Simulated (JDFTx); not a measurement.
The system is CuO (Tenorite).

```
CELL_PARAMETERS angstrom
2.34185 -1.71130 0.00000
2.34185 1.71130 0.00000
-0.85003 0.00000 5.05787
ATOMIC_POSITIONS crystal
Cu 0.50000 0.00000 0.50000
Cu 0.00000 0.50000 0.00000
O 0.41840 0.58160 0.75000
O 0.58160 0.41840 0.25000
```

* Program: JDFTx 1.7.0 (patched build)
* Task: single point
* Functional: PBEsol
* Potentials or basis: PseudoDojo-SR-PBEsol-0.4.1-standard with smoothed tails
* Cutoff: 1252 eV
* Density cutoff: 10014 eV
* k mesh: 10 × 10 × 5
* Occupations: fermi-dirac, width 0.05 eV
* Spin: no spin polarisation

On this cell: pressure -3.0 GPa; largest force 0.374 eV/Å; band gap on the k mesh none (metal or under the smearing width).

The same run follows on a disturbed copy (atoms moved at random, drawn with an rms of 0.05 Å):

```xyz
4
Lattice="2.3418 -1.7113 0.0000 2.3418 1.7113 0.0000 -0.8500 0.0000 5.0579" Properties=species:S:1:pos:R:3 pbc="T T T"
Cu    0.7398   -0.8817    2.5292
Cu    1.1850    0.8812    0.0393
O     1.6884    0.2902    3.8152
O     2.1015   -0.2909    1.2727
```

What does the disturbed cell give?

The energy (extrapolated to zero smearing) moves by +5.5 meV/atom; pressure -3.2 GPa; largest force 0.505 eV/Å; band gap on the k mesh none (metal or under the smearing width).

Forces in eV/Å, atoms in the order of the input:
```
Cu  -0.046  0.138  0.375
Cu  -0.188  0.004 -0.328
O    0.097 -0.486 -0.098
O    0.138  0.343  0.050
```

Stress tensor (GPa, compression positive):
```
-3.65 -0.17 -0.72
-0.17 -0.60 -0.43
-0.72 -0.43 -5.30
```

Caveats: the run has no spin polarisation; semilocal functionals often make such compounds metallic where correlation or magnetic order opens a gap, which also shifts bond lengths.

Run times: of two timed runs behind this (PBEsol single point; inputs of 4 atoms), the shorter took 10 min of wall time and the longer 26 min, on one thread of Arm Neoverse V1 or Arm Neoverse V2. Launch command: `jdftx -c 1 -i CuO.in -o CuO.out`. The hosts were shared with other jobs.
